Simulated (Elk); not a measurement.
# A series in volume per atom on Au

Results calculated with Elk 11.2.3 patched, not measured. All-electron APW+lo DFT of a crystal at fixed atoms; charges and moments inside the muffin-tin spheres and between them, moments signed along the start.

Cell of the first row (space group Fm-3m, No. 225):
```
Au
1.0
      0.0000     2.0431     2.0431
      2.0431     0.0000     2.0431
      2.0431     2.0431     0.0000
Au
1
Direct
  0.00000 0.00000 0.00000
```

Settings of every row: method all-electron APW+lo; functional PBE; relativity scalar; k mesh 14x14x14; filling fermi-dirac; smearing width 0.0544 eV; radius times cutoff 8; density cutoff 16 1/bohr; wave l max 10; potential l max 7; inner l max 3; radial mesh scale 2; empty states per atom 8; radial step 4; loop limit 120; point nuclei yes; added local orbitals none.

Atom:
```csv
element,start moment (sign of the seed field),sphere radius (Å)
Au,0,1.36
```

Limits: no spin-orbit coupling on heavy atoms.

```csv
row,volume per atom (Å³),interstitial charge (electrons)
1,17.056,1.3394
2,17.238,?
3,17.419,1.3701
4,17.782,1.3982
5,17.963,1.4113
6,18.145,1.4238
7,18.326,1.4359
8,18.508,1.4474
9,18.871,1.4687
10,19.052,1.4788
11,19.233,1.4883
```

Question: what interstitial charge should row 2 give?

Worked fit of interstitial charge. Take t = volume per atom − 18, in Å³. The shown rows have t = -0.944, -0.581, -0.218, -0.037, 0.145, 0.326, 0.508, 0.871, 1.052, 1.233. Least squares give interstitial charge = 1.41382 + 0.070649 × t − 0.008444 × t² electrons; a straight line predicts inner rows, each left out in turn, worse (root mean square 0.0032 against 0.00018 electrons). The rows lie off it by -0.0002, 0.0002, 0.0002, 0.0001, -0.0001, -0.0001, -0.0001, -0.0002, 0.0000, 0.0002. The withheld row has t = -0.762, so the fit gives 1.41382 + 0.070649 × (-0.762) − 0.008444 × (-0.762)² = 1.3551 electrons.

The calculation gave 1.3553 electrons. The fit lies 0.0002 electrons (0.13 % of the column's range) below it; its largest miss of a shown row is 0.0002 electrons.

Run times: 11 timed runs behind this took 35 to 76 s of wall time each (median 40 s), on one thread of Arm Neoverse N1 (where recorded). Launch command of the longest: `OMP_NUM_THREADS=1 elk`. Some hosts were shared, so the times are rough.
